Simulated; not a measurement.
# Ta: pressure against volume

How stiff is Ta, and at what volume does the pressure vanish? The cell is scaled evenly, atoms carried along, and solved with LAPW, PAW and all-electron datasets made for the crystal.

Program: an electronic-structure code. Level of theory: DFT PBEsol, scalar-relativistic. These are calculated values, not measurements.

**The experiment to reproduce.**

“Pressure effects on the electronic structure and superconductivity of (TaNb)0.67(HfZrTi)0.33 high entropy alloy”, 2019, arxiv:1910.08312 quotes, for a bulk crystal of Ta: bulk modulus 194 GPa.

The results are compared with them further down.

## 1. The starting structure

It takes space group Im-3m (No. 229, cubic). The conventional cell has a = 3.303 Å, b = 3.303 Å, c = 3.303 Å, α = 90.00°, β = 90.00°, γ = 90.00°. Around Ta (site symmetry m-3m) lie 8 Ta at 2.86 Å.

Structure file:

```
CELL_PARAMETERS angstrom
-1.65128 1.65128 1.65128
1.65128 -1.65128 1.65128
1.65128 1.65128 -1.65128
ATOMIC_POSITIONS crystal
Ta 0.00000 0.00000 0.00000
```

The cell is a deposited one (Crystallography Open Database entry 1541266); the temperature and pressure of the measurement aren't taken into account, and nothing was relaxed.

## 2. Volume × 0.9405, LAPW

The input, input.yaml:

```yaml
crystal:
  lattice:
    - [-1.6178577021, 1.6178577021, 1.6178577021]
    - [1.6178577021, -1.6178577021, 1.6178577021]
    - [1.6178577021, 1.6178577021, -1.6178577021]
  atoms:
    - { symbol: Ta, position: [0.0, 0.0, 0.0] }
kpoints:
  mp_grid: { grid: [17, 17, 17] }
scf:
  occupations: { method: fermi_dirac, width: 0.08 }
hamiltonian:
  xc: pbesol
  pseudopotentials: { kind: all_electron, lapw: { basis_error: 0.0005 } }
output:
  forces: true
  stress: true
  eigenvalues: true
```

On the command line:

```sh
> dft run input.yaml --threads 1 --pin off --max-ram 3072MiB --backend cpu --events-out ev --progress --plain --runs-dir out
```

Output, shortened:

```text
LAPW: plane waves up to 8.853 Å⁻¹, error target 5.0e-4 eV per atom; small_component_spin mean_spin; Ta in spheres of 1.401 Å, 43 of its electrons in bands, Dirac shells []
[...]
Pseudopotentials: kind: all_electron
Pseudopotential: Ta, LAPW, valence charge 43, Koelling and Harmon's equation, gaussian nucleus
Functional definition: PBEsol
[...]
Crystal: 1 atoms, lattice volume = 16.939 Å³
Basis set: ecut = 298.6214963606244 eV, 201 PW (Γ), exchange–correlation at level 2
Bands: 26, of which v1, the nominal top of the filled ones, is band 22 counted from 1 (21 counted from 0)
Symmetry: 48 space group operations
Space group: Im-3m (ITA 229), of the structure as read, at distance tolerance 2.6e-5 Å
k-points: 165 of 4913
[...]
SCF iter   1: F=—  HF=-424443.515904 eV  |F-HF|=—  |Δ(HF+E_count)|=         —  Δρ=2.58e-2  dr2=6.98e-2  ethr=1.62e-4  ⟨swp⟩=2.9  Hψ=26759  notcnv=0
[...]
the basis was enlarged: its passes take 774.4 KiB over the memory plan, 1 of 1 planned eigensolver slots
[...]
SCF iter   8: F=-424443.371627 eV  HF=-424443.371627 eV  |F-HF|=1.86e-9  |Δ(HF+E_count)|=   1.92e-8  Δρ=5.51e-6  dr2=1.48e-9  ethr=5.99e-10  ⟨swp⟩=2.0  Hψ=12836  notcnv=0
[...]
SCF converged after 8 iterations
Free energy (F): -424443.371627 eV
[...]
E sigma→0 (E₀):  -424443.358478 eV
Entropy (-TS):   -0.026299 eV (-26.299 meV/atom)
Fermi energy:    26.345997 eV
[...]
--- Forces (eV/Å), atoms counted from 1 ---
  atom   1  Ta    -0.00000000     0.00000000     0.00000000
[...]
--- Stress (GPa, compression-positive) ---
        9.448485       0.000000       0.000000
        0.000000       9.448485      -0.000000
        0.000000      -0.000000       9.448485
  P = ⅓ Tr σ = 9.4485 GPa (94.485 kbar)
--- Band table (eV; the first three rows and the last of 165) ---
  k-point 0: bands = ["-367.4052", "-367.4052", "-367.4052", "-189.1903", "-189.1903", "-189.1723", "-189.1723", "-189.1723", "-40.5711", "-6.4152", "-6.4152", "-6.4152", "7.7037", "7.7037", "7.7037", "7.7697", "7.7697", "7.7697", "7.8280", "18.2229", "27.0662", "27.0662", "27.0662", [...]
[...]
```

Run time: 19 s. Hardware: 1 thread of Intel Xeon Platinum 8488C (Sapphire Rapids), shared host; peak memory 0.46 GiB.

Read from it: pressure 9.45 GPa; no gap.

## 3. Volume × 0.9405, PAW

input.yaml, as its differences from that of step 2:

```diff
@@ -13,3 +13,3 @@
   xc: pbesol
-  pseudopotentials: { kind: all_electron, lapw: { basis_error: 0.0005 } }
+  pseudopotentials: { kind: paw }
 output:
@@ -18 +18,2 @@
   eigenvalues: true
+  efg: { contact_densities: true }
```

On the command line:

```sh
> dft run input.yaml --threads 1 --pin off --max-ram 3072MiB --backend cpu --events-out ev --progress --plain --runs-dir out
```

Output, shortened:

```text
Ta: output.efg is read without spin–orbit coupling, which moves field gradients at and beside such atoms by some per cent and up to a factor of two; PAW files take it under magnetization.noncollinear and magnetization.spin_orbit
[...]
Pseudopotentials: kind: paw
Pseudopotential: Ta, paw, valence charge 13, recommended cutoff 420 eV (normal)
[... 1 set-up line as earlier in the session ...]
[...]
Crystal: 1 atoms, lattice volume = 16.939 Å³
Basis set: ecut = 420 eV, 321 PW (Γ), exchange–correlation on 40×40×40 points (8 copies of the dense FFT grid, shifted against one another)
Bands: 11, of which v1, the nominal top of the filled ones, is band 7 counted from 1 (6 counted from 0)
[... 2 set-up lines as earlier in the session ...]
k-points: 165 of 4913
[...]
SCF converged after 6 iterations
Free energy (F): -9806.492073 eV
[...]
E sigma→0 (E₀):  -9806.478973 eV
Entropy (-TS):   -0.026201 eV (-26.201 meV/atom)
Fermi energy:    19.789765 eV
[...]
--- Forces (eV/Å), atoms counted from 1 ---
  atom   1  Ta    -0.00000000     0.00000000     0.00000000
[...]
--- Stress (GPa, compression-positive) ---
        9.667525      -0.000000       0.000000
       -0.000000       9.667525       0.000000
       -0.000000      -0.000000       9.667525
  P = ⅓ Tr σ = 9.6675 GPa (96.675 kbar)
--- PAW observables at the nuclei: V_zz in 10²¹ V/m², potentials from the cell's mean, atoms counted from 1 ---
  atom   1  Ta V_zz =    +0.000000   η = 0.0000   by run symmetry: forbidden
            electrostatic potential = -14503.684840 V   contact ρ = 8144267.736212 e/Å³
--- Band table (eV; the first three rows and the last of 165) ---
  k-point 0: bands = ["-47.0894", "-12.9404", "-12.9404", "-12.9404", "11.6666", "20.5165", "20.5165", "20.5165", "24.0092", "24.0092", "34.6853"]
[...]
```

It took 3.3 s on 1 thread of Intel Xeon Platinum 8488C (Sapphire Rapids), shared host; peak memory 0.4 GiB.

Read from it: pressure 9.67 GPa; no gap.

## 4. Volume × 0.9405, crystal datasets

input.yaml, as its differences from that of step 3:

```diff
@@ -13,3 +13,3 @@
   xc: pbesol
-  pseudopotentials: { kind: paw }
+  pseudopotentials: { kind: all_electron, datasets: crystal }
 output:
```

On the command line:

```sh
> dft run input.yaml --threads 1 --pin off --max-ram 3072MiB --backend cpu --events-out ev --progress --plain --runs-dir out
```

Output, shortened:

```text
[...]
Ta: output.efg is read without spin–orbit coupling, which moves field gradients at and beside such atoms by some per cent and up to a factor of two; PAW files take it under magnetization.noncollinear and magnetization.spin_orbit
[...]
[... 1 set-up line as earlier in the session ...]
Pseudopotential: Ta, paw, valence charge 27, recommended cutoff 240 eV (normal), Koelling and Harmon's equation, gaussian nucleus
[... 1 set-up line as earlier in the session ...]
[...]
Crystal: 1 atoms, lattice volume = 16.939 Å³
Basis set: ecut = 240 eV, 141 PW (Γ), exchange–correlation on 30×30×30 points (8 copies of the dense FFT grid, shifted against one another)
Bands: 11, of which v1, the nominal top of the filled ones, is band 7 counted from 1 (6 counted from 0)
[... 2 set-up lines as earlier in the session ...]
k-points: 165 of 4913
[...]
Fermi energy:    26.346013 eV
[...]
  The terms above E_closure are by the made datasets' own strengths, without shells solved beside the bands.
--- Forces (eV/Å), atoms counted from 1 ---
  atom   1  Ta     0.00000000     0.00000000    -0.00000000
[...]
--- Stress (GPa, compression-positive) ---
        9.450979       0.000000       0.000000
       -0.000000       9.450979      -0.000000
        0.000000      -0.000000       9.450979
  P = ⅓ Tr σ = 9.4510 GPa (94.510 kbar)
  It holds what live shells' own plane waves past their cutoff add
--- PAW observables at the nuclei: V_zz in 10²¹ V/m², potentials from the cell's mean, atoms counted from 1 ---
  atom   1  Ta V_zz =    -0.000000   η = 0.0000   by run symmetry: forbidden
            electrostatic potential = -14500.744214 V   contact ρ = 8140289.660244 e/Å³
--- Band table (eV; the first three rows and the last of 165) ---
  k-point 0: bands = ["-40.5711", "-6.4152", "-6.4152", "-6.4152", "18.2229", "27.0663", "27.0663", "27.0663", "30.5574"]
[...]
```

Run time: 12 s. Hardware: 1 thread of Intel Xeon Platinum 8488C (Sapphire Rapids), shared host; peak memory 0.55 GiB.

In short: pressure 9.45 GPa; no gap.

## 5. Volume × 0.97, LAPW

The input, input.yaml:

```yaml
crystal:
  lattice:
    - [-1.6345992636, 1.6345992636, 1.6345992636]
    - [1.6345992636, -1.6345992636, 1.6345992636]
    - [1.6345992636, 1.6345992636, -1.6345992636]
  atoms:
    - { symbol: Ta, position: [0.0, 0.0, 0.0] }
kpoints:
  mp_grid: { grid: [17, 17, 17] }
scf:
  occupations: { method: fermi_dirac, width: 0.08 }
hamiltonian:
  xc: pbesol
  pseudopotentials: { kind: all_electron, lapw: { basis_error: 0.0005 } }
output:
  forces: true
  stress: true
  eigenvalues: true
```

On the command line:

```sh
> dft run input.yaml --threads 1 --pin off --max-ram 3072MiB --backend cpu --events-out ev --progress --plain --runs-dir out
```

Output, shortened:

```text
LAPW: plane waves up to 8.734 Å⁻¹, error target 5.0e-4 eV per atom; small_component_spin mean_spin; Ta in spheres of 1.416 Å, 43 of its electrons in bands, Dirac shells []
[...]
[... 3 set-up lines as earlier in the session ...]
[...]
Crystal: 1 atoms, lattice volume = 17.470 Å³
Basis set: ecut = 290.65480571890726 eV, 201 PW (Γ), exchange–correlation at level 2
Bands: 26, of which v1, the nominal top of the filled ones, is band 22 counted from 1 (21 counted from 0)
[... 2 set-up lines as earlier in the session ...]
k-points: 165 of 4913
[...]
SCF iter   1: F=—  HF=-424443.540339 eV  |F-HF|=—  |Δ(HF+E_count)|=         —  Δρ=2.59e-2  dr2=7.47e-2  ethr=1.73e-4  ⟨swp⟩=2.9  Hψ=26697  notcnv=0
[...]
the basis was enlarged: its passes take 889.4 KiB over the memory plan, 1 of 1 planned eigensolver slots
[...]
SCF iter   8: F=-424443.390912 eV  HF=-424443.390912 eV  |F-HF|=2.21e-9  |Δ(HF+E_count)|=   1.73e-8  Δρ=5.64e-6  dr2=1.61e-9  ethr=6.71e-10  ⟨swp⟩=2.0  Hψ=12837  notcnv=0
[...]
SCF converged after 8 iterations
Free energy (F): -424443.390912 eV
[...]
E sigma→0 (E₀):  -424443.377536 eV
Entropy (-TS):   -0.026753 eV (-26.753 meV/atom)
Fermi energy:    25.475365 eV
[...]
--- Forces (eV/Å), atoms counted from 1 ---
  atom   1  Ta    -0.00000000    -0.00000000    -0.00000000
[...]
--- Stress (GPa, compression-positive) ---
        2.356995       0.000000      -0.000000
        0.000000       2.356995      -0.000000
       -0.000000      -0.000000       2.356995
  P = ⅓ Tr σ = 2.3570 GPa (23.570 kbar)
--- Band table (eV; the first three rows and the last of 165) ---
[... band rows left out ...]
[...]
```

It took 18 s on 1 thread of Intel Xeon Platinum 8488C (Sapphire Rapids), shared host; peak memory 0.43 GiB.

Result: pressure 2.36 GPa; no gap.

## 6. Volume × 0.97, PAW

input.yaml, as its differences from that of step 5:

```diff
@@ -13,3 +13,3 @@
   xc: pbesol
-  pseudopotentials: { kind: all_electron, lapw: { basis_error: 0.0005 } }
+  pseudopotentials: { kind: paw }
 output:
@@ -18 +18,2 @@
   eigenvalues: true
+  efg: { contact_densities: true }
```

On the command line:

```sh
> dft run input.yaml --threads 1 --pin off --max-ram 3072MiB --backend cpu --events-out ev --progress --plain --runs-dir out
```

Output, shortened:

```text
Ta: output.efg is read without spin–orbit coupling, which moves field gradients at and beside such atoms by some per cent and up to a factor of two; PAW files take it under magnetization.noncollinear and magnetization.spin_orbit
[...]
[... 3 set-up lines as earlier in the session ...]
[...]
Crystal: 1 atoms, lattice volume = 17.470 Å³
Basis set: ecut = 420 eV, 321 PW (Γ), exchange–correlation on 40×40×40 points (8 copies of the dense FFT grid, shifted against one another)
Bands: 11, of which v1, the nominal top of the filled ones, is band 7 counted from 1 (6 counted from 0)
[... 2 set-up lines as earlier in the session ...]
k-points: 165 of 4913
[...]
SCF converged after 6 iterations
Free energy (F): -9806.511956 eV
[...]
E sigma→0 (E₀):  -9806.498615 eV
Entropy (-TS):   -0.026683 eV (-26.683 meV/atom)
Fermi energy:    19.118237 eV
[...]
--- Forces (eV/Å), atoms counted from 1 ---
  atom   1  Ta    -0.00000000    -0.00000000     0.00000000
[...]
--- Stress (GPa, compression-positive) ---
        2.495455      -0.000000      -0.000000
        0.000000       2.495455      -0.000000
        0.000000      -0.000000       2.495455
  P = ⅓ Tr σ = 2.4955 GPa (24.955 kbar)
--- PAW observables at the nuclei: V_zz in 10²¹ V/m², potentials from the cell's mean, atoms counted from 1 ---
  atom   1  Ta V_zz =    -0.000000   η = 0.0000   by run symmetry: forbidden
            electrostatic potential = -14502.642979 V   contact ρ = 8144260.371016 e/Å³
--- Band table (eV; the first three rows and the last of 165) ---
  k-point 0: bands = ["-47.8417", "-13.7412", "-13.7412", "-13.7412", "11.1004", "19.8426", "19.8426", "19.8426", "23.2222", "23.2222", "33.8832"]
[...]
```

Wall time 2.7 s (1 thread of Intel Xeon Platinum 8488C (Sapphire Rapids), shared host); peak memory 0.4 GiB.

This run gives: pressure 2.50 GPa; no gap.

[end of part 1 of 2]
